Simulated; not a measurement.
**Sr2NCl, one cell by several methods**

```
Sr N Cl
1.0
     1.94655    1.12384    7.03882
    -1.94655    1.12384    7.03882
     0.00000   -2.24768    7.03882
Sr N Cl
2 1 1
Direct
  0.76960 0.76960 0.76960
  0.23040 0.23040 0.23040
  0.50000 0.50000 0.50000
  0.00000 0.00000 0.00000
```

Atom numbers follow the list: Sr1, Sr2, N3, Cl4.

Structure from Materials Project entry mp-23033 (possibly hypothetical), not relaxed further.

Methods: DFT, PBE, PAW with the program's default frozen-core files, scalar-relativistic; DFT, PBE, all-electron PAW with datasets made for the crystal, scalar-relativistic; DFT, PBE, all-electron LAPW, scalar-relativistic.

For PAW: a Γ-centred 7×7×7 k mesh, Fermi–Dirac smearing of 0.02 eV, cutoff 420 eV, no spin polarisation. The crystal-made all-electron datasets (AE datasets) take a cutoff of 260 eV at this cell. LAPW targets a basis error of 1 meV/atom. The runs share mesh, smearing and spin set-up. Plane-wave (PAW) pressures include the program's estimate of the Pulay term.

Stress and pressure are positive in compression.

No spin–orbit coupling: at heavy atoms the gradients can be off by tens of per cent for that reason.

Levels count from the top of the valence band.

```csv
quantity,PAW,AE datasets,LAPW
pressure (GPa),0.75,0.75,0.75
stress xx (GPa),0.68,0.68,0.68
stress zz (GPa),0.89,0.89,0.89
"force on Sr1, z (eV/Å)",0.048,0.048,0.048
band gap (eV),1.895,1.896,1.896
highest filled level at S0 (eV),-0.056,-0.056,-0.056
lowest empty level at S0 (eV),3.543,3.543,3.543
highest filled level at F (eV),0.000,0.000,0.000
lowest empty level at F (eV),1.895,1.896,1.896
highest filled level at S2 (eV),-0.056,-0.056,-0.056
lowest empty level at S2 (eV),3.543,3.543,3.543
field gradient Vzz at Sr1 (10²¹ V/m²),?,?,–
field gradient Vzz at N3 (10²¹ V/m²),0.90,0.91,–
field gradient Vzz at Cl4 (10²¹ V/m²),1.94,1.93,–
```

Question: Give the missing entry: row "field gradient Vzz at Sr1 (10²¹ V/m²)", column "PAW".

Answer: 2.92.

Question: What belongs in the row "field gradient Vzz at Sr1 (10²¹ V/m²)", column "AE datasets"?

Answer: 2.87.

Cost: 3 timed runs behind this (inputs of 4 atoms) took 22 to 47 s of wall time each, on one thread (processor not recorded). The program was a development build.
